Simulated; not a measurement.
## N: from supercell energies to defect levels (N vacancy)

Level of theory: DFT PBE+D3(BJ), scalar-relativistic, plane waves, PAW. Run with 420 eV cutoff, 2×2×2 k-mesh, shifted by half a step, Gaussian smearing of 0.01 eV, collinear spin.

Host crystal, relaxed:

```
N
1.0
     4.09432    0.00000    0.00000
     0.00000    4.09432    0.00000
     0.00000    0.00000    5.32496
N
4
Direct
  0.90487 0.90487 0.00000
  0.59513 0.40487 0.50000
  0.09513 0.09513 0.00000
  0.40487 0.59513 0.50000
```

The N vacancy was set at (0.905, 0.905, 0.000) of the host cell, in a supercell of 32 sites (714 Å³), relaxed at fixed cell in each charge q. In charge -2 some atom moved by up to 0.5 Å, so the relaxed defect can differ in kind from the start: near the site, 1 N at 1.10 Å became 1 N at 1.61 Å (charge -2). The host's Kohn–Sham gap is 6.98 eV and its static dielectric constant 1.6 (mean). For each charge: the supercell's free energy over the neutral one with q electrons exchanged at the valence band top, F(q) − F(0) + qE_v; the image-charge term; and the term that aligns the potential far from the defect with the host's.

```json
{"q": "0", "F(q) − F(0) + qE_v (eV)": "0.000", "image charge (eV)": "0.000", "alignment (eV)": "0.000"}
{"q": "-1", "F(q) − F(0) + qE_v (eV)": "6.524", "image charge (eV)": "1.445", "alignment (eV)": "-0.314"}
{"q": "-2", "F(q) − F(0) + qE_v (eV)": "13.499", "image charge (eV)": "5.781", "alignment (eV)": "-1.936"}
```

Task: Add the terms and find the levels between neighbouring charges, ε(q/q′) = [A(q′) − A(q)]/(q − q′), with and without the two corrections.

Result: A(q): 0.000 eV for 0, 7.655 eV for -1, 17.344 eV for -2.
```json
{"level": "(0/-1)", "corrected (eV over E_v)": "7.65", "uncorrected (eV)": "6.52"}
{"level": "(-1/-2)", "corrected (eV over E_v)": "9.69", "uncorrected (eV)": "6.98"}
```

As a check, a point charge in a simple cubic cell of this volume has q²αe²/(2εL) = 1.418 q² eV (e² = 14.40 eV Å, α = 2.837, L = 8.94 Å); the shape of the real cell and the anisotropy of ε can change it somewhat. The term grows as q², so it pushes donor levels down and acceptor levels up. The program doubts the alignment for q = -1, -2, so levels beside it are uncertain by about that term.

Task: Which of these charges is lowest with the Fermi level at the valence band top, at mid-gap and at the conduction band bottom?

Result: The line A(q) + qE_F that lies lowest gives the charge: 0 at E_F = 0.00 eV, 0 at E_F = 3.49 eV, 0 at E_F = 6.98 eV. (0/-1) and (-1/-2) fall outside this Kohn–Sham gap, so the change of charge isn't reached within it; the real gap is usually wider and may hold a localised level, while a level that comes from a carrier in the host's bands only marks the band edge and moves with it. In charge -2 the cell has partly filled levels, from a carrier spread over the host's bands, a defect level that the small cell broadens into a band, or a degenerate defect level that the symmetric start can't split, so the levels beside it are doubtful. In charge -1 the extra carrier may sit in the host's bands, sampled away from their edge; a term of -0.67 eV would put the level beside it at that edge (it also undoes corrections that don't apply to a spread carrier) and isn't included above. In charge -2 the extra carrier may sit in the host's bands, sampled away from their edge; a term of -3.38 eV would put the level beside it at that edge (it also undoes corrections that don't apply to a spread carrier) and isn't included above. Charges beyond those computed could lie lower near the band edges.

Task: The neutral defect forms at 5.37 eV with atoms taken from and returned to the elements. What are the formation energies at those three Fermi levels, and what share of sites would hold the defect at 1200 K with E_F at mid-gap, if the host still stood at that temperature?

Result: E_f = E_f(0) + A(q) + qE_F = 5.37, 5.37, 5.37 eV. In the dilute limit the share is exp(−E_f/k_BT) = exp(−5.367/0.1034) = 2.9×10⁻²³, leaving out degeneracy and vibrational entropy. The small cell and the narrow Kohn–Sham gap leave errors of tenths of an eV or more, which change the share by orders of magnitude.

Wall-clock times, where recorded: PBE+D3(BJ) single point (32 atoms), 5.5 s; PBE+D3(BJ) relaxation (3 runs, 31 atoms), 40 s to 5.4 min each. They ran on 4 threads of Arm Neoverse V2. Launch command: `dft run input.yaml --threads 4 --pin off --max-ram 6144MiB --backend cpu --events-out ev --progress --plain --runs-dir out`. The times give a sense of scale, and aren't a controlled comparison. The machines were shared, and the program was a development build.
